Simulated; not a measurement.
CaCuO2: all-electron results

```
Ca Cu O
1.0
     3.89700    0.00000    0.00000
     0.00000    3.89700    0.00000
     0.00000    0.00000    3.21100
Ca Cu O
1 1 2
Direct
  0.50000 0.50000 0.50000
  0.00000 0.00000 0.00000
  0.00000 0.50000 0.00000
  0.50000 0.00000 0.00000
```

Atoms are numbered in the order listed.

The cell is COD entry 1525980, which may be a prediction rather than a measurement; nothing was relaxed.

All numbers are computed: DFT, PBE, all-electron LAPW, scalar-relativistic; DFT, PBE, PAW with the program's default frozen-core files, scalar-relativistic.

For LAPW: a Γ-centred 9×9×10 k mesh, Fermi–Dirac smearing of 0.08 eV, basis error target 0.5 meV/atom, no spin polarisation. PAW takes a cutoff of 420 eV at this cell. The runs share mesh, smearing and spin set-up. Values come from LAPW unless marked.

| Quantity | Value |
| --- | --- |
| Stress xx, yy, zz (compression positive) | -2.50, -2.50, -0.48 GPa |
| Bader charges (from the PAW run) | Ca1 +1.55, Cu2 +0.89, O3 -1.22 e |
| Löwdin charges (with 0.41 e of the cell spilling out of the atomic basis, so their sizes and signs hang on that basis) | Ca1 1.64, Cu2 0.98, O3 -1.11 e |
| Volume per atom | 12.19 Å³ |

(1) Give the computed value. Pressure at this cell.

(2) Predict this quantity. Band gap.

(3) Predict this quantity. Density of states at the Fermi level (0.2 eV bin).

## Answers

(1) -18.3 kbar.

(2) none: with an odd electron count and no spin polarisation the bands can't all be full, a metal in this set-up (spin order or a larger cell could open a gap).

(3) 0.82 states/eV per cell.

Of two timed runs behind this (inputs of 4 atoms), the shorter took 21 s of wall time and the longer 54 s, on one thread (processor not recorded). The program was a development build.
